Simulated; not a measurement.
**What strain does to SiSe₂ (Ibam)**

SiSe₂ (Ibam) from a database structure, relaxed with r2SCAN+rVV10. It is orthorhombic, Ibam (No. 72); conventional cell a = 5.979 Å, b = 9.595 Å, c = 5.847 Å, 27.96 Å³ an atom. Si is surrounded by 4 Se at 2.28 Å; Se is surrounded by 2 Si at 2.28 Å.

The axes x, y and z are those of this cell:
```
Si Se
1.0
     4.13808   -4.79774   -0.60305
     4.13808    4.79774   -0.60305
    -3.44296    0.00000    4.72602
Si Se
2 4
Direct
  0.00000 0.00000 0.75000
  0.00000 0.00000 0.25000
  0.66056 0.90875 0.28462
  0.09125 0.33944 0.21538
  0.33944 0.09125 0.71538
  0.90875 0.66056 0.78462
```

Unstrained: PBE gives an indirect gap of 1.688 eV, from k = (0.292, 0.297, 0) to Y; the least direct gap is 1.906 eV at Y. With r2SCAN the valence top lies at k = (0.292, 0.297, 0) and the conduction bottom at Y, 2.039 eV higher; the smallest vertical gap, at Y, is 2.264 eV. The HSE06 gap is indirect, 2.621 eV (k = (0.292, 0.297, 0) to Y), below the direct gap of 2.862 eV at Y. Meshes: PBE 6×6×6, r2SCAN 6×6×6, HSE06 4×4×4. Strains are changes of length per length, and xy shears are angles. After each strain the atoms were relaxed again with r2SCAN+rVV10 in this cell and within any symmetry left, so distortions that break it or need a larger cell weren't tested; points keep the names that they have in the unstrained zone. Calculated for a static, non-magnetic cell.

Changes of the least gap in eV (an overlap counts as a negative gap):
```csv
strain,volume change (%),space group,PBE,r2SCAN,HSE06
uniaxial -5.76 % along y,-5.8,Ibam,-0.143,-0.142,-0.160
"xy shear, engineering strain (angle) +5.13 %",-0.1,P-1,-0.004,-0.004,-0.005
uniaxial -1.64 % along z,-1.6,C2/c,-0.033,-0.031,-0.038
```

Uniaxial -5.76 % along y, other directions held. HSE06: the gap goes from 2.621 to 2.461 eV (-0.160 eV). Stress change with PBE, compression positive: xx +0.88, yy +1.04, zz +0.76, xz +0.19 GPa.

Xy shear, engineering strain (angle) +5.13 %. HSE06: the gap goes from 2.621 to 2.616 eV (-0.005 eV); the edges go from (0.292, 0.297, 0) → Y to (0.328, 1/4, 0) → Y. Stress change with PBE, compression positive: xx +0.11, yy +0.09, zz +0.05, xy -0.40, yz -0.10 GPa.

Uniaxial -1.64 % along z, other directions held. HSE06: the gap goes from 2.621 to 2.583 eV (-0.038 eV). Stress change with PBE, compression positive: xx +0.47, yy +0.19, zz +0.77, xz -0.44 GPa.

Spin-orbit coupling is left out.

Where an edge lies off the special points, it is a point of the mesh or the k point where a search put PBE's edge or least direct gap, reused for the other functionals, whose own edges may lie a little apart.

Coordinates of k points refer to the reciprocal vectors of the primitive cell of the runs.

The meshes of the hybrids are coarse, so their gaps aren't converged to the digits shown.

Wall-clock times with 6 atoms in the input: PBE single point (4 runs), 4.2 to 6.7 s each; r2SCAN single point (4 runs), 8.9 to 14 s each; HSE06 single point (4 runs), 1.7 to 2.9 min each. They ran on 4 threads of Intel Xeon 6975P-C (Granite Rapids). Launch command: `dft run input.yaml --threads 4 --pin off --max-ram 4608MiB --backend cpu --events-out ev --progress --plain --runs-dir out`. The times give a sense of scale, and aren't a controlled comparison. The hosts were shared, and the program was a development build.
